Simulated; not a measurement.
All numbers below come from an electronic-structure code, DFT PBE, scalar-relativistic, plane waves, PAW. All cells share a 420 eV cutoff and Γ-centred k meshes spaced at most about 0.3 Å⁻¹ (about 0.25 or finer for metals, 2π included). No spin polarisation.

These are static total energies at zero pressure.

Compare these two cells of BW, each relaxed at this level.

1.

```
B W
1.0
     2.97042    0.00000    0.00000
    -1.48521    2.57246    0.00000
     0.00000    0.00000    3.01817
B W
1 1
Direct
  0.00000 0.00000 0.00000
  0.66667 0.33333 0.50000
```

2.

```
B W
1.0
     3.31285    0.00000    0.00000
    -1.65643    2.86901    0.00000
     0.00000    0.00000    4.71753
B W
2 2
Direct
  0.00000 0.00000 0.00000
  0.00000 0.00000 0.50000
  0.33333 0.66667 0.25000
  0.66667 0.33333 0.75000
```

Problem. Which form is favoured at zero pressure, and by what margin per atom?

Solution. Cell 2 is lower, by 187 meV/atom. Cell 1 has the tungsten carbide type, space group P-6m2 (No. 187), 11.5 Å³/atom and no gap on its mesh; cell 2 has the anti-nickel arsenide type, space group P6_3/mmc (No. 194), 11.2 Å³/atom and no gap. Counting B atoms around W (those within 1.25 times the shortest such distance or 1.15 times the sum of covalent radii), cell 1 and cell 2 both have W 6. Both come from invented guesses. The lowest form computed isn't among them: it has space group I4_1/amd (No. 141), 10.5 Å³/atom, is reached from a cell as deposited in COD and lies 269 meV/atom below the best shown.

Spin–orbit coupling, which can matter for W, is left out. Cells relaxed within their symmetry can be saddle points. Some candidate types were left out of the draw beforehand, so a known form may be missing.
